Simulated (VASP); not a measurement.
Crystal: PdS.

```xyz
16
Lattice="6.4287 0.0000 0.0000 0.0000 6.4287 0.0000 0.0000 0.0000 6.6082" Properties=species:S:1:pos:R:3 pbc="T T T"
Pd    3.0536    1.6072    0.0000
Pd    4.8215    3.0536    3.3041
Pd    3.3751    4.8215    0.0000
Pd    1.6072    3.3751    3.3041
Pd    0.0000    0.0000    1.6521
Pd    0.0000    0.0000    4.9562
Pd    0.0000    3.2144    0.0000
Pd    3.2144    0.0000    3.3041
S     1.2857    2.0572    1.4538
S     4.3715    1.2857    4.7579
S     5.1430    4.3715    1.4538
S     2.0572    5.1430    4.7579
S     5.1430    4.3715    5.1544
S     2.0572    5.1430    1.8503
S     1.2857    2.0572    5.1544
S     4.3715    1.2857    1.8503
```

```yaml
Program: VASP 6.6.1
Task: relaxation of cell and atoms
Functional: PBE
Potentials_or_basis: VASP PAW PBE potentials, release 64 (Pd, S)
Cutoff: 600 eV
k_mesh: 6 × 6 × 6
Occupations: methfessel-paxton, width 0.1 eV
Spin: no spin polarisation
```

At the start: pressure 6.2 GPa; volume 17.07 Å³/atom.

Task: How do energy, volume and symmetry change on relaxing?

Result: Over 13 steps the energy falls by 57.2 meV/atom and the volume is 17.64 Å³/atom (+3.4 %); space group P4_2/m (No. 84, to 0.05 Å).

Step by step:
```tsv
step	energy change (eV)	largest force (eV/Å)	pressure (GPa)	volume (Å³)
1	0.0000	1.6370	6.17	273.10
2	-0.4763	0.2571	-6.23	299.85
3	-0.6893	0.6041	-2.53	289.65
4	-0.8752	0.1422	-0.21	282.88
5	-0.8770	0.1265	0.08	282.15
6	-0.9028	0.0644	0.14	281.89
7	-0.9124	0.0974	0.24	281.58
8	-0.9139	0.0406	-0.25	282.78
9	-0.9140	0.0518	-0.15	282.53
10	-0.9147	0.0295	0.02	282.20
11	-0.9147	0.0299	0.03	282.19
12	-0.9151	0.0189	0.02	282.22
13	-0.9153	0.0038	0.01	282.26
```

Final structure:
```
Pd S
1.0
     6.50858    0.00000    0.00000
     0.00000    6.50858    0.00000
     0.00000    0.00000    6.66310
Pd S
8 8
Direct
  0.46935 0.25730 0.00000
  0.74270 0.46935 0.50000
  0.53065 0.74270 0.00000
  0.25730 0.53065 0.50000
  0.00000 0.00000 0.25000
  0.00000 0.00000 0.75000
  0.00000 0.50000 0.00000
  0.50000 0.00000 0.50000
  0.19330 0.30744 0.22775
  0.69256 0.19330 0.72775
  0.80670 0.69256 0.22775
  0.30744 0.80670 0.72775
  0.80670 0.69256 0.77225
  0.30744 0.80670 0.27225
  0.19330 0.30744 0.77225
  0.69256 0.19330 0.27225
```

Cost: the PBE cell relaxation behind this (16 atoms in its input) needed 37 min (wall time) on 8 MPI ranks of Intel Xeon Platinum 8488C (Sapphire Rapids). Command: `mpirun -np 8 vasp_std > vasp.out`. The host was shared, so the time is rough.
